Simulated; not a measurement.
Crystal: TaRu.

```xyz
2
Lattice="3.1870 0.0000 0.0000 0.0000 3.1870 0.0000 0.0000 0.0000 3.1870" Properties=species:S:1:pos:R:3 pbc="T T T"
Ta    1.5935    1.5935    1.5935
Ru    0.0000    0.0000    0.0000
```

Base run:

- Program: an electronic-structure code
- Functional: LDA
- Potentials or basis: all-electron LAPW, scalar-relativistic
- Cutoff: 271 eV (chosen from the basis error)
- Basis error allowed: 0.001 eV/atom
- k mesh: 8 × 8 × 8
- Occupations: fermi-dirac, width 0.05 eV
- Spin: no spin polarisation

Its results: pressure -15.7 GPa.

Problem. The run is repeated on the same cell with these changes: functional from LDA to PBEsol. What comes out?

Solution. Pressure -10.6 GPa.

PBEsol binds less tightly than LDA, so the same cell stands under more pressure.

Time and hardware: of two timed runs behind this (inputs of 2 atoms), the shorter needed 24 s of wall time and the longer 25 s, on one thread of Intel Xeon at 2.7 GHz. The hosts were shared, so the times are rough. The program was a development build.
